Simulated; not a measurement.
Least gaps of 7 solids at two levels of theory, each on its r2SCAN cell, computed with an electronic-structure code; one solid is withheld. Hybrids mostly run on coarser meshes. The set is drawn from solids with one anion, without Pb, Bi, Tl or Hg, whose band edges agree at both levels. (Simulation; spin polarisation is off.)

| solid | r2SCAN (eV) | HSE06 (eV) | edges, r2SCAN |
| --- | --- | --- | --- |
| LiNbO₂ (P6_3/mmc) | 1.84 | 2.41 | Γ |
| ZnGa₂O₄ (Fd-3m) | 3.24 | 4.40 | K–Γ (0.28) → Γ |
| HfO₂ (P2_1/c) | 4.60 | 5.69 | Γ → Y₂ |
| MgO (rocksalt) | 5.68 | 6.54 | Γ |
| SiO₂ (P3_121) | 6.60 | 7.79 | K → Γ |
| SiO₂ (P3_221) | 6.60 | 7.78 | K → Γ |

Problem. Fit a straight line y = a x + b, with x the r2SCAN gap and y the HSE06 gap.

Solution. n = 6, Σx = 28.560, Σy = 34.610, Σx² = 154.426, Σxy = 184.774. Then a = (nΣxy − ΣxΣy)/(nΣx² − (Σx)²) = 1.084 and b = (Σy − aΣx)/n = +0.609 eV. The standard error of a is 0.049, and the residuals are LiNbO₂ -0.19, ZnGa₂O₄ +0.28, HfO₂ +0.09, MgO -0.23, SiO₂ +0.03, SiO₂ +0.02 eV.

Problem. Ga₂O₃ (C2/m) has an r2SCAN gap of 3.02 eV. Predict its HSE06 gap.

Solution. 1.084 × 3.02 + (0.609) = 3.88 eV; the run gives 4.18 eV. The miss, +0.30 eV, is larger than any residual of the fit (largest residual 0.28 eV).

Problem. Is the correction a rigid shift, or does it grow with the gap?

Solution. The slope, 1.084 ± 0.049, can't be told from one, so these rows are served by a rigid shift of +1.01 eV. The row-by-row corrections run from +0.57 to +1.19 eV.

No spin-orbit coupling is included; it can move band edges with weight on the heavy atoms by tenths of an eV.

Where an edge lies off the special points, it is a point of the mesh or the k point where a search put PBE's edge or least direct gap, reused for the other functionals, whose own edges may lie a little apart.

The meshes of the hybrids are coarse, so their gaps aren't converged to the digits shown.

Cost: 40 timed runs behind this (inputs of 2 to 14 atoms) needed 0.45 s to 6.1 min of wall time each (median 16 s), on 2 to 4 threads of various AMD EPYC, Arm Neoverse and Intel Xeon processors, plus one NVIDIA H100 GPU for 6 of the runs. Of these: PBE band structure (7 runs), 0.45 to 32 s each on 2 to 4 threads, plus one NVIDIA H100 GPU for one of the runs; HSE06 single point (7 runs), 9.3 s to 6.1 min each on 2 to 4 threads, plus one NVIDIA H100 GPU for 2 of the runs. The times give a sense of scale, and aren't a controlled comparison. The hosts were shared, so the times are rough. The program was a development build.
